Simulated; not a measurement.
MnCuO2 (Crednerite):

```
Cu Mn O
1.0
     2.76500   -1.44200    0.00000
     2.76500    1.44200    0.00000
    -1.48671    0.00000    5.70755
Cu Mn O
1 1 2
Direct
  0.50000 0.50000 0.50000
  0.00000 0.00000 0.00000
  0.58400 0.58400 0.85700
  0.41600 0.41600 0.14300
```

| Quantity | Value |
| --- | --- |
| Program | unnamed code |
| Task | single point |
| Functional | PBE |
| Potentials or basis | built-in PAW |
| Cutoff | 420 eV (not typed: the program's choice for these potentials) |
| k mesh | 10 × 10 × 5 |
| Occupations | fermi-dirac, width 0.05 eV |
| Spin | collinear spin, ferromagnetic start |
| Starting moments | [0.6, 4.0, 0.0, 0.0] μB |

On this cell: pressure 21.5 GPa; largest force 6.282 eV/Å; net moment 3.81 μB per cell; site moments Cu +0.03; Mn +2.86; O +0.09 μB; band gap on the k mesh none (metal or under the smearing width).

The same run follows on a disturbed copy (atoms moved at random, drawn with an rms of 0.05 Å):

```
Cu Mn O
1.0
     2.76500   -1.44200    0.00000
     2.76500    1.44200    0.00000
    -1.48671    0.00000    5.70755
Cu Mn O
1 1 2
Cartesian
  2.0374 -0.0381 2.8938
  -0.0218 0.0008 -0.0007
  1.9647 0.0103 4.9065
  2.1222 0.0404 0.8507
```

Q: What changes?

A: The energy (extrapolated to zero smearing) moves by -3.5 meV/atom; pressure 21.6 GPa; largest force 6.475 eV/Å; net moment 3.84 μB per cell; site moments Cu +0.03; Mn +2.83; O +0.08, +0.09 μB; band gap on the k mesh none (metal or under the smearing width).

Forces in eV/Å, atoms in the order of the input:
```
Cu   0.009  0.202 -0.173
Mn   0.024  0.964 -0.065
O    2.810 -0.192 -5.497
O   -2.843 -0.973  5.736
```

Stress tensor (GPa, compression positive):
```
 19.51   1.14 -15.51
  1.14  32.47  -2.02
-15.51  -2.02  12.91
```

Caveats: the cell's inner coordinates are idealised or old, which leaves forces on the atoms; semilocal functionals often make such compounds metallic where correlation or magnetic order opens a gap, which also shifts bond lengths; only a ferromagnetic start was run, and an antiferromagnetic order may lie lower in energy; so large a pressure means that the cell lies far from this level's equilibrium, or that cutoff or potentials fall short (some runs).

Run times: of two timed runs behind this (PBE single point; inputs of 4 atoms), the shorter needed 13 s of wall time and the longer 41 s, on 2 threads of Intel Xeon Platinum 8488C (Sapphire Rapids). Launch command: `dft run input.yaml --threads 2 --pin off --max-ram 5120MiB --backend cpu --events-out ev --progress --plain --runs-dir out`. The hosts were shared, so the times are rough. The program was a development build.
